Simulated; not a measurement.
# MnSe (P63/mmc): majority and minority states

```
Mn Se
1.0
     3.85937    0.00000    0.00000
    -1.92968    3.34231    0.00000
     0.00000    0.00000    5.97241
Mn Se
2 2
Direct
  0.00000 0.00000 0.00000
  0.00000 0.00000 0.50000
  0.66667 0.33333 0.25000
  0.33333 0.66667 0.75000
```

The source of the geometry is a structure from the Materials Project; atoms and cell stay fixed.

Functional, mesh and filling: PBE, 10×10×6 k mesh, Fermi–Dirac smearing of 0.05 eV. LAPW is all-electron LAPW. Site moments are integrated in spheres about the atoms. Start moments (μB): Mn1 4, Mn2 4. DFT+U (Dudarev's form): U = 3.0 eV on Mn d.

Density of states, smoothed by a Gaussian of 0.15 eV:

| E − E_F (eV) | majority (states/eV/cell) | minority (states/eV/cell) |
| --- | --- | --- |
| -7.00 | 1.28 | 0.00 |
| -6.60 | 2.81 | 0.00 |
| -6.20 | 4.26 | 0.21 |
| -5.80 | 4.51 | 1.19 |
| -5.40 | 4.80 | 1.53 |
| -5.00 | 6.53 | 1.07 |
| -4.60 | 2.07 | 0.78 |
| -4.20 | 1.36 | 1.13 |
| -3.80 | 1.83 | 1.39 |
| -3.40 | 1.35 | 2.15 |
| -3.00 | 1.00 | 2.66 |
| -2.60 | 1.16 | 1.83 |
| -2.20 | 1.05 | 0.68 |
| -1.80 | 0.95 | 0.27 |
| -1.40 | 1.45 | 0.07 |
| -1.00 | 1.44 | 0.01 |
| -0.60 | 1.49 | 0.00 |
| -0.20 | 0.41 | 0.01 |
| 0.20 | 0.01 | 0.33 |
| 0.60 | 0.00 | 0.96 |
| 1.00 | 0.00 | 1.26 |
| 1.40 | 0.03 | 2.91 |
| 1.80 | 0.21 | 5.54 |
| 2.20 | 0.53 | 5.90 |
| 2.60 | 0.74 | 4.12 |
| 3.00 | 0.97 | 2.99 |
| 3.40 | 1.34 | 1.00 |
| 3.80 | 0.88 | 0.52 |
| 4.20 | 0.51 | 1.04 |

Problem. What spin moment does the cell carry?

Solution. 9.98 μB. Site moments (μB): Mn1 4.61, Mn2 4.61, Se3 0.16, Se4 0.16.

Löwdin populations of d and f shells (filled inner shells left out):

```csv
shell,up,down
Mn1 3d,4.97,0.35
Mn2 3d,4.97,0.35
```

The program warned that a lower magnetic state may exist. The state reached may lie above the lowest one, so it isn't offered as the ground state. The magnetic state is the one that this cell and start allow. It needn't be the compound's measured order, which may need a larger cell or be absent.

Cost: the run behind this (4 atoms in its input) took 65 s on 2 threads of Arm Neoverse V2, with a peak memory of 0.95 GiB. The command was `dft run input.yaml --threads 2 --pin off --max-ram 6144MiB --backend cpu --events-out ev --progress --plain --runs-dir out`. The host was shared with other jobs. The program was a development build.
